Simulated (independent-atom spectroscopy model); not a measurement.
Fe₂GeO₄: electron backscattering and penetration

Material: Fe₂GeO₄, density 5.54 g/cm³ (from a cell in the Crystallography Open Database). Simulated by single-scattering Monte Carlo in a thick homogeneous target (6000 tracks per energy, so values carry statistical noise): Dirac partial-wave elastic cross sections of free atoms and continuous slowing down by the Joy-Luo formula, without straggling or secondary electrons. Tracks are followed down to 3 % of the beam energy or 100 eV, whichever is larger.

Beam tilt 0° from the normal.

```
beam (keV)  backscatter coefficient  mean exit energy / beam energy  depth holding 99 % of tracks (nm)  median deposition depth (nm)  radius holding 90 % of exits (nm)
         3                     0.25                            0.67                                 74                            24                                 37
        20                     0.25                            0.65                               1600                           540                                960
        25                     0.23                            0.65                               2400                           800                               1400
```

Run: 1.5 s of CPU time on 1 thread of Intel(R) Xeon(R) Processor @ 2.60GHz (shared host), peak memory 0.87 GiB.
